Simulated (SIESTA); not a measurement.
Wanted: the native input for a SIESTA 5.4.2 run.

```
Task                : band structure
Functional          : AM05
Potentials or basis : PseudoDojo 0.4 standard (PBEsol files)
Basis               : DZP (energy shift 0.003 Ry; two zetas on semicore shells; d shell added on K)
Grid cutoff         : 800 Ry
Energy shift        : 0.003 Ry
k mesh              : 6 × 6 × 6
Occupations         : fermi-dirac, width 0.05 eV
Spin                : no spin polarisation
```

K2Se:

```xyz
3
Lattice="0.0000 3.8380 3.8380 3.8380 0.0000 3.8380 3.8380 3.8380 0.0000" Properties=species:S:1:pos:R:3 pbc="T T T"
Se    0.0000    0.0000    0.0000
K     5.7570    5.7570    5.7570
K     1.9190    1.9190    1.9190
```

The input as run:

K2Se.fdf

```
SystemName                      K2Se
SystemLabel                     K2Se
NumberOfSpecies                 2
NumberOfAtoms                   3
%block ChemicalSpeciesLabel
  1  34 Se
  2  19 K
%endblock ChemicalSpeciesLabel

LatticeConstant                 1.0 Ang
%block LatticeVectors
     0.0000000000     3.8380000000     3.8380000000
     3.8380000000     0.0000000000     3.8380000000
     3.8380000000     3.8380000000     0.0000000000
%endblock LatticeVectors
AtomicCoordinatesFormat         Fractional
%block AtomicCoordinatesAndAtomicSpecies
     0.0000000000     0.0000000000     0.0000000000  1  Se
     0.7500000000     0.7500000000     0.7500000000  2  K
     0.2500000000     0.2500000000     0.2500000000  2  K
%endblock AtomicCoordinatesAndAtomicSpecies

%block kgrid.MonkhorstPack
    6   0   0  0.0
    0   6   0  0.0
    0   0   6  0.0
%endblock kgrid.MonkhorstPack
XC.Functional                   GGA
XC.Authors                      AM05
PAO.BasisSize                   DZP
PAO.EnergyShift                 0.003 Ry
Mesh.Cutoff                     800 Ry
OccupationFunction              FD
ElectronicTemperature           0.05 eV
MaxSCFIterations                120
SCF.MustConverge                false
SCF.Mixer.Method                Pulay
SCF.Mixer.Weight                0.25
SCF.Mixer.History               8
SCF.DM.Tolerance                5.0e-05
SCF.H.Tolerance                 1.0e-03 eV
WriteForces                     true
Charge.Mulliken                 end
BandLinesScale                  ReciprocalLatticeVectors
%block BandLines
    1    0.000000   0.000000   0.000000  \Gamma
   12    0.500000   0.000000   0.500000  X
    6    0.500000   0.250000   0.750000  W
    4    0.375000   0.375000   0.750000  K
   13    0.000000   0.000000   0.000000  \Gamma
   11    0.500000   0.500000   0.500000  L
    8    0.625000   0.250000   0.625000  U
    4    0.500000   0.250000   0.750000  W
    9    0.500000   0.500000   0.500000  L
    8    0.375000   0.375000   0.750000  K
    1    0.625000   0.250000   0.625000  U
    4    0.500000   0.000000   0.500000  X
%endblock BandLines
%block PAO.Basis
  Se 4
  n=4 0 2
    5.129 0.000
  n=4 1 2
    6.695 0.000
  n=3 2 2
    2.662 0.000
  n=4 2 1
    6.695
  K 5
  n=3 0 2
    3.889 0.000
  n=4 0 2
    9.500 0.000
  n=3 1 2
    4.612 0.000
  n=4 1 1
    9.500
  n=3 2 1
    7.000
%endblock PAO.Basis
```

Potentials or basis: PseudoDojo 0.4 standard (PBEsol files), DZP (energy shift 0.003 Ry; two zetas on semicore shells; d shell added on K).

Launch:

```sh
$ siesta K2Se.fdf > K2Se.out 2>&1
```

It gave:

| Property | Result |
| --- | --- |
| Pressure | 0.2 GPa |
| Band gap on the k mesh | 2.28 eV, indirect (least direct gap 2.42 eV) |
| Band gap along the path | 2.28 eV, indirect (least direct gap 2.42 eV) |

Caveat: the potentials were made for another functional, which shifts forces and pressure; the basis of atomic orbitals isn't converged, which shifts pressures, moduli and gaps.

It took 45 s on 1 thread of Intel(R) Xeon(R) 6975P-C (Granite Rapids), on a shared host, peak memory 0.47 GiB.
